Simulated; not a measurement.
From barrier to diffusion: Li in SnS

Method: DFT PBE, scalar-relativistic, plane waves, PAW. (420 eV cutoff, 3×3×2 k-mesh, shifted by half a step, Gaussian smearing of 0.02 eV, no spin polarisation)

Host crystal, relaxed:

```
CELL_PARAMETERS angstrom
11.44744 0.00000 0.00000
0.00000 4.02226 0.00000
0.00000 0.00000 4.45657
ATOMIC_POSITIONS crystal
Sn 0.62153 0.25000 0.36950
Sn 0.37847 0.75000 0.63050
Sn 0.87847 0.75000 0.86950
Sn 0.12153 0.25000 0.13050
S 0.34985 0.25000 0.02261
S 0.65015 0.75000 0.97739
S 0.15015 0.75000 0.52261
S 0.84985 0.25000 0.47739
```

In a supercell of 16 host sites, interstitial Li hops to an equivalent place, moving 2.25 Å. Climbing-image nudged elastic band at fixed cell; the order of the saddle wasn't checked, and the small cell leaves errors of about a tenth of an eV.

A cell with an odd number of electrons and no spin polarisation is a metal by construction and may be lower with spin.

```tsv
image	path (Å)	E − E(0) (eV)
0	0.00	0.000
1	0.53	0.027
2	1.05	0.083
3	1.58	0.126
4	2.10	0.083
5	2.63	0.027
6	3.15	0.000
```

Q: What are the barriers forward and back, and what attempt frequency does the shape suggest?

A: Forward 0.13 eV, back 0.13 eV, the ends being level. For a sinusoidal profile E_b sin²(πx/l), with the Li atom alone moving, ν = (1/l)√(E_b/2m) = 4.2×10¹² s⁻¹, within an order of magnitude of the customary 10¹³ s⁻¹; a true prefactor needs the vibrations at the minimum and at the saddle.

Q: With ν = 10¹³ s⁻¹, give the forward jump rate along this one path, the wait 1/k for that jump, the diffusivity D ≈ l²k and the distance √(Dt) covered in an hour at 300, 600 and 1000 K, taking the host as solid throughout.

A: k = ν exp(−E_b/k_BT):
| T (K) | k (1/s) | wait (s) | D (cm²/s) | √(Dt) in 1 h (nm) |
| --- | --- | --- | --- | --- |
| 300 | 7.5×10¹⁰ | 1.3×10⁻¹¹ | 3.8×10⁻⁵ | 3.7×10⁶ |
| 600 | 8.7×10¹¹ | 1.2×10⁻¹² | 4.4×10⁻⁴ | 1.3×10⁷ |
| 1000 | 2.3×10¹² | 4.3×10⁻¹³ | 1.2×10⁻³ | 2.1×10⁷ |

D = l²k holds for six equivalent jumps in three dimensions (z l²k/6) and is a scale otherwise. Long-range transport needs a connected net of such jumps, and traps slow it. D is that of an interstitial already there. An error of 0.1 eV in the barrier changes k by a factor of 48 at 300 K and 3.2 at 1000 K.

Cost: 1 run of about 20 core-minutes, on Intel Xeon Platinum 8488C (Sapphire Rapids) (shared hosts).